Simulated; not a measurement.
## AlCl3: a vibration from a frozen displacement

The calculation used DFT PBE+D3(BJ), scalar-relativistic, plane waves, PAW. The runs took a 420 eV cutoff, a Γ-centred 6×6×4 mesh and Gaussian smearing (0.05 eV). No spin polarisation. Energies are free energies at this smearing, counted from the undisturbed cell; pressure is positive in compression.

Reference structure (relaxed at this level; it needn't be the usual structure):

```yaml
crystal:
  lattice:
    - [2.97067, -5.14243, 0.00049]
    - [2.97067, 5.14243, 0.00049]
    - [-1.93327, 0.00000, 5.88348]
  atoms:
    - { symbol: Al, position: [0.83343, 0.16657, 0.00000] }
    - { symbol: Al, position: [0.16657, 0.83343, 0.00000] }
    - { symbol: Cl, position: [0.06991, 0.42661, 0.77422] }
    - { symbol: Cl, position: [0.57339, 0.93009, 0.22578] }
    - { symbol: Cl, position: [0.93009, 0.57339, 0.22578] }
    - { symbol: Cl, position: [0.42661, 0.06991, 0.77422] }
    - { symbol: Cl, position: [0.21588, 0.21588, 0.22760] }
    - { symbol: Cl, position: [0.78412, 0.78412, 0.77240] }
```

Atom 7 (Cl) is moved by x along the Cartesian unit vector (0.707, -0.707, 0.000); the cell and all other atoms stay fixed. The cell's volume is 179.77 Å³; the moved atoms weigh 35.450 u together and the others 231.213 u.

| x (Å) | ΔE (meV/cell) | total force on the moved atoms along the move (eV/Å) | pressure (GPa) |
| --- | --- | --- | --- |
| -0.1000 | 30.57 | 0.6322 | 0.3585 |
| -0.0667 | 13.29 | 0.4079 | 0.2238 |
| -0.0333 | 3.23 | 0.1968 | 0.1046 |
| 0.0000 | 0.00 | -0.0008 | 0.0011 |
| 0.0167 | 0.81 | -0.0956 | -0.0454 |
| 0.0333 | 3.16 | -0.1869 | -0.0881 |
| 0.0500 | 7.03 | -0.2763 | -0.1277 |
| 0.0667 | 12.37 | -0.3630 | -0.1640 |
| 0.0833 | 19.09 | -0.4470 | -0.1969 |
| 0.1000 | 27.24 | -0.5291 | -0.2269 |

Problem. What frequency belongs to this motion?

Solution. The force constant is k = −dF/dx = 5.761 eV/Å², from the parabola through x = -0.0333, 0 and 0.0167. In every cell the moved atoms swing against the rest, so the mass is μ = m₁m₂/(m₁ + m₂) = 30.737 u, and ν̃ = 521.5 cm⁻¹ × √(|k|/μ) = 226 cm⁻¹. The pattern needn't be a normal mode: ν̃² is then a weighted mean of the squared nonzero frequencies at the zone centre of this cell, taken without macroscopic field, so it lies between the lowest and the highest of them.

Problem. How far does the harmonic law reach?

Solution. At x = -0.100 Å, kx²/2 = 28.81 meV against the computed 30.57 meV (+6.1 %): the well is still close to harmonic there.

Cost: 10 runs of about 4.4 core-minutes in all, on Arm Neoverse V2 (shared hosts).

The chloride sits in a well that is steeper on the negative side: the energy reaches 30.57 meV at one end of the path and 27.24 meV at the other. The atom bridges two aluminium ions, and the move is directed mainly along one of these bonds. Negative x shortens that bond, where short-range repulsion rises quickly; positive x stretches it, and the restoring force weakens. The leading anharmonicity is therefore cubic, and it largely cancels when the two ends are averaged. The pressure follows the same pattern, rising as the bond is squeezed and falling as it is stretched.

The chloride lies on a mirror plane of the layer, and the path has components both within and across it. Only the in-plane component can change the pressure to first order. Because the path mixes motions of different symmetry, 226 cm⁻¹ characterises the local stiffness of a bridging chloride, with bond stretching and bending combined, and shouldn't be assigned to a single infrared or Raman line.
